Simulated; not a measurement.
A plane-wave DFT run (scalar-relativistic PAW potentials unless the input names others): input and command.

```yaml
crystal:
  lattice:
    - [2.9253647665, 0.0, -0.2476808127]
    - [0.0, 4.0129782591, 0.0]
    - [-1.0509292173, 0.0, 4.8076168185]
  atoms:
    - { symbol: Xx, position: [0.3579011566, 0.75, 0.7141123081] }
    - { symbol: Ti, position: [0.6420988434, 0.25, 0.2858876919] }
    - { symbol: Ni, position: [0.9156131054, 0.25, 0.8299361438] }
    - { symbol: Ni, position: [0.0843868946, 0.75, 0.1700638562] }
basis:
  ecutwfc: 420
kpoints:
  mp_grid: { grid: [12, 8, 8] }
hamiltonian:
  xc: pbe
scf:
  occupations: { method: gaussian, width: 0.1 }
  max_iter: 60
output:
  forces: true
  eigenvalues: true
  stress: true
```

```bash
dft run input.yaml --threads 2 --pin off --max-ram 5120MiB --backend cpu --events-out ev --progress --plain --runs-dir out
```

Q: What will the program do with this input?

A: The program refuses it, because of an unknown element (crystal.atoms[0].symbol: "Ti" → "Xx"). With the sound run's settings it is accepted.

Abridged log:
```
Error: YAML parse error: error: line 7 column 17: `Xx` is not an element symbol (H … Og, case-exact)
 --> <input>:7:17
  |
5 |     - [-1.0509292173, 0.0, 4.8076168185]
6 |   atoms:
7 |     - { symbol: Xx, position: [0.3579011566, 0.75, 0.7141123081] }
  |                 ^ `Xx` is not an element symbol (H … Og, case-exact)
8 |     - { symbol: Ti, position: [0.6420988434, 0.25, 0.2858876919] }
9 |     - { symbol: Ni, position: [0.9156131054, 0.25, 0.8299361438] }
  |
```